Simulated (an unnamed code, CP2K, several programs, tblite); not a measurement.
Energy against volume for a 10-atom cell of CaSnO₃ started from a crystallographic database, at fixed shape and fractional coordinates, computed by several methods (PBE and r2SCAN, where shown, with plane waves in the unnamed code); the cell shown is that of r2SCAN. With free coordinates or axes held, a curve is too stiff, and on another method's shape its minimum isn't the method's own volume. Space group R-3 (No. 148), trigonal; a = 5.503 Å, c = 15.298 Å in the conventional setting, 13.37 Å³ an atom. Around Ca lie 6 O at 2.29–2.46 Å; around Sn lie 6 O at 2.06–2.12 Å; around O lie 2 Sn at 2.06–2.12 Å and 2 Ca at 2.29–2.46 Å. The values are computed, spin-unpolarised, and not measurements. Energies count from each curve's lowest point; fits are third-order Birch-Murnaghan.

```cif
data_structure
_symmetry_space_group_name_H-M 'R-3:H'
_symmetry_Int_Tables_number 148
_cell_length_a 5.5030
_cell_length_b 5.5030
_cell_length_c 15.2982
_cell_angle_alpha 90.000
_cell_angle_beta 90.000
_cell_angle_gamma 120.000
_cell_volume 401.20
loop_
_atom_site_label
_atom_site_type_symbol
_atom_site_symmetry_multiplicity
_atom_site_Wyckoff_symbol
_atom_site_fract_x
_atom_site_fract_y
_atom_site_fract_z
_atom_site_occupancy
Ca1 Ca 6 c 0.33333 0.66667 0.02907 1
Sn1 Sn 6 c 0.00000 0.00000 0.15447 1
O1 O 18 f 0.31387 0.03569 0.24265 1
```

r2SCAN, on the shape of its own relaxed cell:

| V (Å³/atom) | E (meV/atom) |
| --- | --- |
| 12.571 | 26.60 |
| 12.972 | 6.25 |
| 13.373 | 0.00 |
| 13.775 | 5.68 |
| 14.176 | 21.46 |

V₀ = 13.37 Å³ an atom and B₀ = 158 GPa.

PBE, on the shape of its own relaxed cell:
```tsv
V (Å³/atom)	E (meV/atom)
12.984	23.93
13.398	5.63
13.813	0.00
14.227	5.04
14.641	19.04
```
V₀ = 13.81 Å³ an atom and B₀ = 137 GPa.

PBE/DZVP (CP2K), on the shape of the cell shown:
```
V (Å³/atom)  E (meV/atom)
     11.769        220.98
     12.571         86.80
     13.373         18.49
     14.176          0.00
     14.978         16.76
```
V₀ = 14.16 Å³ an atom and B₀ = 127 GPa.

light PBE (260 eV, its own mesh), on the shape of the cell shown:
```
V (Å³/atom)  E (meV/atom)
     12.304        139.95
     12.839         33.04
     13.373         29.61
     13.908          0.00
     14.443         28.32
     14.978         49.49
```
The points scatter about a smooth fit, as a low cutoff and a light mesh can make them, so no fit is quoted.

GFN1-xTB (tblite), on the shape of the cell shown, as a cluster of 120 atoms at the zone centre:
```csv
V (Å³/atom),E (meV/atom)
11.769,0.00
12.571,37.94
13.373,101.07
14.176,179.63
14.978,267.28
```
This method gives a far smaller gap than DFT, or none.
The lowest point is an end point, so the minimum isn't bracketed.

Spin-orbit coupling is left out.

Wall times, where recorded: PBE single point in the unnamed code (11 runs, 10 atoms), 0.74 to 3.4 s each on 2 threads; r2SCAN single point in the unnamed code (5 runs, 10 atoms), 19 to 20 s each on 2 threads. They ran on Arm Neoverse V1. Each time covers all that its run computed. The hosts were shared, so the times are rough. The unnamed code was a development build.
